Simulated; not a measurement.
**InAs under changes of volume**

One of the cells (23.821 Å³/atom); the others are scaled copies at fixed shape and fractional positions:

```
CELL_PARAMETERS angstrom
0.00000 2.87730 2.87730
2.87730 0.00000 2.87730
2.87730 2.87730 0.00000
ATOMIC_POSITIONS crystal
In 0.50000 0.50000 0.50000
As 0.00000 0.00000 0.00000
```

Measurements of this composition are mostly on another form, of space group No. 216.

* Program: an electronic-structure code
* Functional: r2SCAN
* Potentials or basis: all-electron LAPW, scalar-relativistic
* Cutoff: 221 eV (chosen from the basis error)
* Basis error allowed: 0.001 eV/atom
* k mesh: 8 × 8 × 8
* Occupations: fermi-dirac, width 0.05 eV
* Spin: no spin polarisation

```csv
volume (Å³/atom),energy over the lowest point (meV/atom),pressure (GPa)
22.392,2.87,1.8
22.868,0.00,0.2
23.344,?,?
23.821,6.71,-2.4
24.297,15.58,-3.5
24.774,27.57,-4.5
25.250,42.31,-5.4
```

Question: What does the run at 23.344 Å³/atom give?

Answer: Energy over the lowest point 1.38 meV/atom; pressure -1.1 GPa.

Worked out: A Birch-Murnaghan fit of order 3 (a polynomial in V^(-2/3)) to the other rows has its minimum at 22.94 Å³/atom with B0 = V·E''(V) = 69 GPa and B' = 4.2. It gives 1.41 meV/atom at 23.344 Å³/atom, against the run's 1.38, and -dE/dV = -1.2 GPa, against -1.1.

Energies are extrapolated to zero smearing.

Time and hardware: 7 timed runs behind this (r2SCAN single point; inputs of 2 atoms) took 13 to 22 s of wall time each (median 18 s), on one thread of AMD EPYC 7R43 (Zen 3). Launch command: `dft run input.yaml --threads 1 --pin off --max-ram 3072MiB --backend cpu --events-out ev --progress --plain --runs-dir out`. The hosts were shared, and the program was a development build.
